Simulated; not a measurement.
Take a crystal in which Rb has been replaced by Li on all its sites, with the cell rescaled by a rough guess (in some cases also distorted within its space group) and nothing relaxed:

```
Li P
1.0
     0.00000    3.31397    3.31397
     3.31397    0.00000    3.31397
     3.31397    3.31397    0.00000
Li P
3 1
Direct
  0.75000 0.75000 0.75000
  0.25000 0.25000 0.25000
  0.50000 0.50000 0.50000
  0.00000 0.00000 0.00000
```

Method: DFT PBEsol, scalar-relativistic, plane waves, PAW.

Cutoff 420 eV; k points 8×8×8 on the computed 4-atom cell (Γ-centred); Gaussian smearing, width 0.02 eV; no spin polarisation.

Problem. Will this cell want to expand or contract, and how hard?

Solution. The pressure is -8.2 GPa (positive in compression), so the cell would contract.

Problem. Is it a metal on this mesh?

Solution. No: the gap is 1.10 eV, the least direct gap 1.21 eV.

Problem. What is its energy against the elements in their standard states?

Solution. -0.504 eV/atom at this unrelaxed geometry, with the elements in the same functional.

Cost: 3 timed runs behind this needed 1.9 to 5.8 s of wall time each, on one thread (processor not recorded). Among them: PBEsol single point, 1.9 s. The program was a development build.
